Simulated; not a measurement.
**From barrier to diffusion: Li in SiC**

These are results of an electronic-structure code, DFT PBE, scalar-relativistic, plane waves, PAW, not measurements. (420 eV cutoff, 2×2×2 k-mesh, shifted by half a step, Gaussian smearing of 0.02 eV, no spin polarisation)

Host crystal, relaxed:

```yaml
crystal:
  lattice:
    - [0.00000, 2.18986, 2.18986]
    - [2.18986, 0.00000, 2.18986]
    - [2.18986, 2.18986, 0.00000]
  atoms:
    - { symbol: Si, position: [0.25000, 0.25000, 0.25000] }
    - { symbol: C, position: [0.00000, 0.00000, 0.00000] }
```

In a supercell of 32 host sites with charge +1, interstitial Li hops to an equivalent place, moving 3.10 Å. Climbing-image nudged elastic band at fixed cell; the order of the saddle wasn't checked, and the small cell leaves errors of about a tenth of an eV.

| image | path (Å) | E − E(0) (eV) |
| --- | --- | --- |
| 0 | 0.00 | 0.000 |
| 1 | 0.58 | 1.049 |
| 2 | 1.16 | 1.934 |
| 3 | 1.85 | 1.390 |
| 4 | 2.53 | 1.841 |
| 5 | 3.21 | 1.308 |
| 6 | 3.90 | 0.000 |

**Question.** What are the barriers forward and back, and what attempt frequency does the shape suggest?

**Answer.** Forward 1.93 eV, back 1.93 eV, the ends being level. For a sinusoidal profile E_b sin²(πx/l), with the Li atom alone moving, ν = (1/l)√(E_b/2m) = 1.2×10¹³ s⁻¹, within an order of magnitude of the customary 10¹³ s⁻¹; a true prefactor needs the vibrations at the minimum and at the saddle.

**Question.** With ν = 10¹³ s⁻¹, give the forward jump rate along this one path, the wait 1/k for that jump, the diffusivity D ≈ l²k and the distance √(Dt) covered in an hour at 300, 600 and 1000 K, taking the host as solid throughout.

**Answer.** k = ν exp(−E_b/k_BT):
```csv
T (K),k (1/s),wait (s),D (cm²/s),√(Dt) in 1 h (nm)
300,3.2×10⁻²⁰,3.1×10¹⁹,3.1×10⁻³⁵,3.3×10⁻⁹
600,5.7×10⁻⁴,1767,5.4×10⁻¹⁹,0.44
1000,1785,5.6×10⁻⁴,1.7×10⁻¹²,785
```

D = l²k holds for six equivalent jumps in three dimensions (z l²k/6) and is a scale otherwise. Long-range transport needs a connected net of such jumps, and traps slow it. D is that of an interstitial already there. An error of 0.1 eV in the barrier changes k by a factor of 48 at 300 K and 3.2 at 1000 K.

Cost: 1 run of about 16 core-minutes, on Arm Neoverse V1 (shared hosts).